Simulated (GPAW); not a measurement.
# NiH (Fm-3m) in GPAW: convergence with basis set

Aim: find how far basis set must go before the results for NiH settle, at PBE. This setting moves, with any that are tied to it; all else stays.

Program: GPAW 26.7.0. These are calculated values, not measurements. Logs are shortened: lines on timing, memory, paths and dates and some standing lists are left out, and cuts for length are marked. The log counts tension as positive stress, the text compression.

## 1. The crystal as given

The structure is cubic, space group Fm-3m (No. 225). The conventional cell has a = 3.677 Å, b = 3.677 Å, c = 3.677 Å, α = 90.00°, β = 90.00°, γ = 90.00°. Ni (site symmetry m-3m) has 6 H at 1.84 Å as nearest neighbours. H (site symmetry m-3m) is surrounded by 6 Ni at 1.84 Å.

The cell comes from a database or a generator and needn't be the stable form of this composition.

## 2. With basis set lcao:sz(dzp)

run.py

```python
from ase import Atoms
from ase.dft.bandgap import bandgap
from ase.io import write
from gpaw import GPAW

atoms = Atoms(['Ni', 'H'],
              cell=[[0.0, 1.8386712457, 1.8386712457],
                    [1.8386712457, 0.0, 1.8386712457],
                    [1.8386712457, 1.8386712457, 0.0]],
              scaled_positions=[[0.0, 0.0, 0.0],
                                [0.5, 0.5, 0.5]],
              pbc=True)
atoms.set_initial_magnetic_moments([1.0, 0.0])

calc = GPAW(mode='lcao',
            h=0.16,
            basis='sz(dzp)',
            xc='PBE',
            kpts={'size': (9, 9, 9), 'gamma': True},
            occupations={'name': 'fermi-dirac', 'width': 0.05},
            convergence={'density': 1e-05, 'energy': 1e-05},
            maxiter=100,
            txt='gpaw.txt')
atoms.calc = calc
energy = atoms.get_potential_energy()
forces = atoms.get_forces()
calc.write('gs.gpw')
write('result.traj', atoms)
print(f'Energy: {energy:.6f} eV')
print('Forces (eV/A):')
print(forces.round(4))
print('Moments:', calc.get_magnetic_moments().round(3))
print('Fermi level:', round(calc.get_fermi_level(), 4), 'eV')
print(f'Gap: {bandgap(calc)[0]:.4f} eV, direct: {bandgap(calc, direct=True)[0]:.4f} eV')
```

Potentials or basis: GPAW PAW data sets (gpaw-data 1.2.1), lcao:sz(dzp).

Started as:

```
> OMP_NUM_THREADS=1 python run.py
```

Wall time 3.9 min (1 thread of Arm Neoverse V1, shared host); peak memory 0.15 GiB.

Results:

- Free energy: -9.3877 eV
- Band gap on the k mesh: none (metal or under the smearing width)
- Net moment: 0.00 μB per cell

## 3. With basis set lcao:szp(dzp)

run.py: that of step 2 with these lines changed.

```diff
@@ -16,3 +16,3 @@
             h=0.16,
-            basis='sz(dzp)',
+            basis='szp(dzp)',
             xc='PBE',
```

Potentials or basis: GPAW PAW data sets (gpaw-data 1.2.1), lcao:szp(dzp).

Started as:

```
> OMP_NUM_THREADS=1 python run.py
```

Run time: 6.9 min. Hardware: 1 thread of Arm Neoverse V1, shared host; peak memory 0.17 GiB.

Results:

| Property | Result |
| --- | --- |
| Free energy | -9.9268 eV |
| Band gap on the k mesh | none (metal or under the smearing width) |
| Net moment | 0.00 μB per cell |

## 4. With basis set lcao:dz(dzp)

run.py: that of step 3 with these lines changed.

```diff
@@ -16,3 +16,3 @@
             h=0.16,
-            basis='szp(dzp)',
+            basis='dz(dzp)',
             xc='PBE',
```

Potentials or basis: GPAW PAW data sets (gpaw-data 1.2.1), lcao:dz(dzp).

Started as:

```
> OMP_NUM_THREADS=1 python run.py
```

Wall time 5.8 min (1 thread of Arm Neoverse V1, shared host); peak memory 0.19 GiB.

Results:

- Free energy: -10.1007 eV
- Band gap on the k mesh: none (metal or under the smearing width)
- Net moment: 0.00 μB per cell

## 5. With basis set lcao:dzp

run.py: that of step 4 with these lines changed.

```diff
@@ -16,3 +16,3 @@
             h=0.16,
-            basis='dz(dzp)',
+            basis='dzp',
             xc='PBE',
```

Potentials or basis: GPAW PAW data sets (gpaw-data 1.2.1), lcao:dzp.

Started as:

```
> OMP_NUM_THREADS=1 python run.py
```

Run time: 9.5 min. Hardware: 1 thread of Arm Neoverse V1, shared host; peak memory 0.21 GiB.

Results (log left out):

```
Free energy            : -10.1860 eV
Band gap on the k mesh : none (metal or under the smearing width)
Net moment             : 0.00 μB per cell
```

## 6. With basis set fd

run.py: that of step 5 with these lines changed.

```diff
@@ -14,5 +14,4 @@
 
-calc = GPAW(mode='lcao',
+calc = GPAW(mode='fd',
             h=0.16,
-            basis='dzp',
             xc='PBE',
@@ -20,2 +19,3 @@
             occupations={'name': 'fermi-dirac', 'width': 0.05},
+            nbands=19,
             convergence={'density': 1e-05, 'energy': 1e-05},
```

Potentials or basis: GPAW PAW data sets (gpaw-data 1.2.1), fd.

Started as:

```
> OMP_NUM_THREADS=1 python run.py
```

It took 38 s on 1 thread of Arm Neoverse V1, shared host; peak memory 0.19 GiB.

It converged, with:

| Property | Result |
| --- | --- |
| Free energy | -10.7068 eV |
| Band gap on the k mesh | none (metal or under the smearing width) |
| Net moment | 0.00 μB per cell |

## 7. With basis set pw

run.py: that of step 6 with these lines changed.

```diff
@@ -3,3 +3,4 @@
 from ase.io import write
-from gpaw import GPAW
+from ase.units import GPa
+from gpaw import GPAW, PW
 
@@ -14,4 +15,3 @@
 
-calc = GPAW(mode='fd',
-            h=0.16,
+calc = GPAW(mode=PW(600),
             xc='PBE',
@@ -26,2 +26,3 @@
 forces = atoms.get_forces()
+stress = atoms.get_stress()
 calc.write('gs.gpw')
@@ -31,2 +32,3 @@
 print(forces.round(4))
+print('Stress (GPa):', (stress / GPa).round(3))
 print('Moments:', calc.get_magnetic_moments().round(3))
```

Potentials or basis: GPAW PAW data sets (gpaw-data 1.2.1), pw.

Started as:

```
> OMP_NUM_THREADS=1 python run.py
```

gpaw.txt:

```text
__  _  _
 | _ |_)|_||  |
 |__||  | ||/\| - 26.7.0

Input parameters:
  mode=PW(ecut=600.0),
  convergence={'density': 1e-05, 'energy': 1e-05},
  kpts=MonkhorstPack(size=(9, 9, 9), gamma=True),
  maxiter=100,
  nbands=19,
  occupations=Occupations(name='fermi-dirac', width=0.05),
  xc=XC(name='PBE')

Diagonalizing LCAO Hamiltonian
Converting LCAO to pw mode

             H

       Ni

Atoms  # Å, Bohr magnetons
|   | symbol |        x |        y |        z |    initial magnetic moments |
|---|--------|----------|----------|----------|-----------------------------|
| 0 |     Ni | 0.000000 | 0.000000 | 0.000000 | ( 0.0000,  0.0000,  1.0000) |
| 1 |      H | 1.838671 | 1.838671 | 1.838671 | ( 0.0000,  0.0000,  0.0000) |

Unit cell  # Å
| periodic |        x |        y |        z |  lengths |    angles |
|----------|----------|----------|----------|----------|-----------|
|      yes | 0.000000 | 1.838671 | 1.838671 | 2.600274 | 60.000000 |
|      yes | 1.838671 | 0.000000 | 1.838671 | 2.600274 | 60.000000 |
|      yes | 1.838671 | 1.838671 | 0.000000 | 2.600274 | 60.000000 |

Number of symmetries: 48
Symmetry operations  # r_c * U_cc + t_c -> r_c
|    | kind |            matrix            |
|----|------|------------------------------|
|  0 |  σ   |  1, 0, 0,  1, 0,-1,  1,-1, 0 |
|  1 |  C2  |  1, 0, 0,  1,-1, 0,  1, 0,-1 |
|  2 |  E   |  1, 0, 0,  0, 1, 0,  0, 0, 1 |
|  3 |  σ   |  1, 0, 0,  0, 0, 1,  0, 1, 0 |
|  4 |  C4  |  1, 0,-1,  1, 0, 0,  1,-1, 0 |
|  5 |  S6  |  1, 0,-1,  1,-1, 0,  1, 0, 0 |
|  6 |  σ   |  1, 0,-1,  0, 1,-1,  0, 0,-1 |
|  7 |  C3  |  1, 0,-1,  0, 0,-1,  0, 1,-1 |
|  8 |  S6  |  1,-1, 0,  1, 0, 0,  1, 0,-1 |
|  9 |  C4  |  1,-1, 0,  1, 0,-1,  1, 0, 0 |
| 10 |  C3  |  1,-1, 0,  0,-1, 1,  0,-1, 0 |
| 11 |  σ   |  1,-1, 0,  0,-1, 0,  0,-1, 1 |
| 12 |  σ   |  0, 1, 0,  1, 0, 0,  0, 0, 1 |
| 13 |  C4  |  0, 1, 0,  0, 1,-1, -1, 1, 0 |
| 14 |  C3  |  0, 1, 0,  0, 0, 1,  1, 0, 0 |
| 15 |  S6  |  0, 1, 0, -1, 1, 0,  0, 1,-1 |
| 16 |  C2  |  0, 1,-1,  1, 0,-1,  0, 0,-1 |
| 17 |  σ   |  0, 1,-1,  0, 1, 0, -1, 1, 0 |
| 18 |  S4  |  0, 1,-1,  0, 0,-1,  1, 0,-1 |
| 19 |  C4  |  0, 1,-1, -1, 1, 0,  0, 1, 0 |
| 20 |  C3  |  0, 0, 1,  1, 0, 0,  0, 1, 0 |
| 21 |  σ   |  0, 0, 1,  0, 1, 0,  1, 0, 0 |
| 22 |  S6  |  0, 0, 1,  0,-1, 1, -1, 0, 1 |
| 23 |  C4  |  0, 0, 1, -1, 0, 1,  0,-1, 1 |
| 24 |  S4  |  0, 0,-1,  1, 0,-1,  0, 1,-1 |
| 25 |  C3  |  0, 0,-1,  0, 1,-1,  1, 0,-1 |
| 26 |  C2  |  0, 0,-1,  0,-1, 0, -1, 0, 0 |
| 27 |  S6  |  0, 0,-1, -1, 0, 0,  0,-1, 0 |
| 28 |  S4  |  0,-1, 1,  1,-1, 0,  0,-1, 0 |
| 29 |  C4  |  0,-1, 1,  0, 0, 1, -1, 0, 1 |
| 30 |  C2  |  0,-1, 1,  0,-1, 0,  1,-1, 0 |
| 31 |  σ   |  0,-1, 1, -1, 0, 1,  0, 0, 1 |
| 32 |  C3  |  0,-1, 0,  1,-1, 0,  0,-1, 1 |
| 33 |  S6  |  0,-1, 0,  0, 0,-1, -1, 0, 0 |
| 34 |  S4  |  0,-1, 0,  0,-1, 1,  1,-1, 0 |
| 35 |  C2  |  0,-1, 0, -1, 0, 0,  0, 0,-1 |
| 36 |  C2  | -1, 1, 0,  0, 1, 0,  0, 1,-1 |
| 37 |  S6  | -1, 1, 0,  0, 1,-1,  0, 1, 0 |
| 38 |  S4  | -1, 1, 0, -1, 0, 1, -1, 0, 0 |
| 39 |  C3  | -1, 1, 0, -1, 0, 0, -1, 0, 1 |
| 40 |  S6  | -1, 0, 1,  0, 0, 1,  0,-1, 1 |
| 41 |  C2  | -1, 0, 1,  0,-1, 1,  0, 0, 1 |
| 42 |  C3  | -1, 0, 1, -1, 1, 0, -1, 0, 0 |
| 43 |  S4  | -1, 0, 1, -1, 0, 0, -1, 1, 0 |
| 44 |  C2  | -1, 0, 0,  0, 0,-1,  0,-1, 0 |
| 45 |  i   | -1, 0, 0,  0,-1, 0,  0, 0,-1 |
| 46 |  σ   | -1, 0, 0, -1, 1, 0, -1, 0, 1 |
| 47 |  C2  | -1, 0, 0, -1, 0, 1, -1, 1, 0 |

BZ-sampling:
  Number of BZ points: 729
  Number of IBZ points: 35

  Monkhorst-Pack size: [9, 9, 9]
[... 73 lines left out ...]
    compensation charges:
      type: gauss
      rc: 0.15  # [Å]
      lmax: 2
    cutoffs:
      filter: 0.85  # [Å]
      core: 0.53  # [Å]
    projectors
    | kind |    occ | energy [eV] | rcut [Å] |
    |------|--------|-------------|----------|
    |   1s |  1.000 |      -6.494 |    0.476 |
    |    s |        |      20.717 |    0.476 |
    |    p |        |       0.000 |    0.476 |

    Using partial waves for H as LCAO basis

Reference energy: -41380.488610  # eV

eigensolver:
  PPCG
  Converge bands: occupied
  niter=2

density mixing:
  MSR1-Mixer
  Pratt-step length: 0.05
  Maximum mixing coefficient: 0.75
  Old densities: 10
  SVD Regularization: 0.005
  Good broyden scale: 1.0
  Trust region scale: 1.0
  Backstep threshold: 4.0
  History deletion threshold: 6.0
  Fourier metric: weight=20.0, sigma=0.015

occupation numbers:
  Fermi-Dirac:
    width: 0.0500  # eV

poisson solver:
  ecut: 4800.0  # eV

xc functional:
  name: PBE with 2 nearest neighbor stencil

convergence criteria:
- Maximum integral of absolute [dens]ity change: 1e-05 electrons / valence electron
- Maximum [total energy] change in last 3 cyles: 1e-05 eV / valence electron
- Maximum integral of absolute [eigenst]ate change: 4e-08 eV^2 / valence electron
maximum number of iterations: 100

SCF iterations
|iter     | |      energy | eigst |  dens |  magmom |
|---------|-|-------------|-------|-------|---------|
|iter:   1| |  -10.472463 | +0.09 |       |  +1.0009|
|iter:   2| |  -10.467927 | -2.95 | -1.15 |  +0.9688|
|iter:   3| |  -10.623348 | -2.76 | -1.19 |  +0.5670|
|iter:   4| |  -10.662866 | -3.03 | -1.44 |  +0.1668|
|iter:   5| |  -10.668023 | -4.62 | -1.97 |  +0.1030|
|iter:   6| |  -10.670428 | -4.55 | -2.15 |  -0.0064|
|iter:   7| |  -10.670452 | -5.58 | -2.55 |  -0.0021|
|iter:   8| |  -10.670467c| -5.80 | -2.87 |  +0.0000|
|iter:   9| |  -10.670467c| -8.07c| -3.98 |  -0.0002|
|iter:  10| |  -10.670466c| -8.50c| -4.39 |  -0.0000|
|iter:  11| |  -10.670466c| -9.43c| -5.46c|  +0.0000|

Converged in 11 steps
Energy contributions relative to reference atoms: (reference = -41380.488610)

Energy contributions:
  Kinetic:          15.033457
  Coulomb:         -11.931376
  Zero:              0.060449
  External:          0.000000
  Xc:              -13.829128
  Entropy:          -0.007737
  Spinorbit:         0.000000
  ----------------------------
  Free energy:     -10.674335
  Extrapolated:    -10.670466

dipole moment: (-7.404448, -7.404448, -7.404448)  # |e|*Ang

Total magnetic moment: (0.000000, 0.000000, 0.000007)

Local magnetic moments
|        x |        y |         z |
|----------|----------|-----------|
| 0.000000 | 0.000000 | -0.000005 |  # Ni   0
| 0.000000 | 0.000000 |  0.000005 |  # H    1

Fermi level: 8.882
Eigenvalues  # (at kpt = [0.000, 0.000, 0.000])
| band index |      eig [eV] | occ [0-1] |      eig [eV] | occ [0-1] |
|------------|---------------|-----------|---------------|-----------|
|          0 |       -54.523 |     1.000 |       -54.523 |     1.000 |
|          1 |       -54.523 |     1.000 |       -54.523 |     1.000 |
|          2 |       -54.523 |     1.000 |       -54.523 |     1.000 |
|          3 |        -3.728 |     1.000 |        -3.728 |     1.000 |
|          4 |         6.831 |     1.000 |         6.831 |     1.000 |
|          5 |         6.831 |     1.000 |         6.831 |     1.000 |
[... 9 lines left out ...]
|         15 |        35.066 |     0.000 |        35.066 |     0.000 |
|         16 |        35.066 |     0.000 |        35.066 |     0.000 |
|        ... |               |           |               |           |
|         18 |        43.050 |     0.000 |        43.050 |     0.000 |

No gap
No difference between direct/indirect transitions

Forces  # eV/Ang
|        x |        y |        z |
|----------|----------|----------|
| -0.00000 | -0.00000 | -0.00000 |  # Ni   0
|  0.00000 |  0.00000 |  0.00000 |  # H    1

Stress tensor  # eV/Ang^3
|         x |         y |         z |
|-----------|-----------|-----------|
| -0.067711 | -0.000000 | -0.000000 |
| -0.000000 | -0.067711 | -0.000000 |
| -0.000000 | -0.000000 | -0.067711 |

# Writing to gs.gpw (mode='')
```

Wall time 15 s (1 thread of Arm Neoverse V1, shared host); peak memory 0.14 GiB.

What came out:

```yaml
Free_energy: -10.6743 eV
Pressure: 10.8 GPa
Band_gap_on_the_k_mesh: none (metal or under the smearing width)
Net_moment: 0.00 μB per cell
```

## 8. Summary

```csv
basis set,"energy less the tightest run, at zero smearing (meV/atom)",SCF cycles,CPU time (s),peak memory (GiB)
lcao:sz(dzp),643.61,11,230,0.15
lcao:szp(dzp),373.79,11,420,0.17
lcao:dz(dzp),286.79,11,350,0.19
lcao:dzp,244.13,11,570,0.21
fd,-16.21,11,38,0.19
pw,0.00,11,15,0.14
```

Not settled before the last step: the energy (to 1 meV/atom). The tightest run that finished is the yardstick and may itself not be fully converged.

Caveats: the stock nickel data set gives pressures a few GPa off other programs.
